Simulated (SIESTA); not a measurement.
**BeCo in SIESTA: convergence with real-space mesh cutoff**

BeCo:

```
Co Be
1.0
     2.60600    0.00000    0.00000
     0.00000    2.60600    0.00000
     0.00000    0.00000    2.60600
Co Be
1 1
Direct
  0.49708 0.50380 0.50797
  0.99031 0.99964 0.98884
```

The cell isn't the ideal one: atoms moved at random, drawn with an rms of 0.05 Å.

| Item | Value |
| --- | --- |
| Program | SIESTA 5.4.2 |
| Task | single point |
| Functional | RPBE |
| Potentials or basis | PseudoDojo 0.4 standard (PBE files) |
| Basis | DZP (energy shift 0.002 Ry) |
| Grid cutoff | 100 Ry |
| Energy shift | 0.002 Ry |
| k mesh | 6 × 6 × 6 |
| Occupations | fermi-dirac, width 0.05 eV |
| Spin | collinear spin, ferromagnetic start |
| Starting moments | [2.0, 0.0] μB |

These are the settings of the first run; the series varies real-space mesh cutoff, with any setting tied to it.

Hardware: 1 thread of Arm Neoverse V1, on a shared host.

| real-space mesh cutoff | energy less the tightest run, at zero smearing (meV/atom) | pressure (GPa) | SCF cycles | CPU time (s) | peak memory (GiB) |
| --- | --- | --- | --- | --- | --- |
| 100 Ry | -134.08 | 5.14 | 24 | 30 | 0.16 |
| 150 Ry | -39.16 | 4.18 | 21 | 34 | 0.16 |
| 200 Ry | -14.20 | 3.26 | 21 | 43 | 0.17 |
| 300 Ry | -4.01 | 2.97 | 22 | 67 | 0.19 |
| 400 Ry | -2.76 | 2.93 | 23 | 80 | 0.2 |
| 500 Ry | -1.41 | 2.86 | 21 | 96 | 0.22 |
| 700 Ry | -0.23 | 2.74 | 23 | 210 | 0.32 |
| 900 Ry | -0.23 | 2.74 | 23 | 220 | 0.32 |
| 1200 Ry | 0.00 | 2.72 | 23 | 390 | 0.48 |

Against the tightest run, the energy stays within 1 meV/atom from 700 Ry on; the pressure stays within 0.1 GPa from 700 Ry on. Values are those asked for, which the program may round to a finer grid. The tightest run that finished is the yardstick and may itself not be fully converged.

Caveat, for the tightest run too: the k mesh is coarse (spacing up to 0.40 Å⁻¹), so the values aren't converged; semicore shells carry a single zeta, which can move pressures by several GPa and volumes by a few percent; the potentials were made for another functional, which shifts forces and pressure; the basis of atomic orbitals isn't converged, which shifts pressures, moduli and gaps.
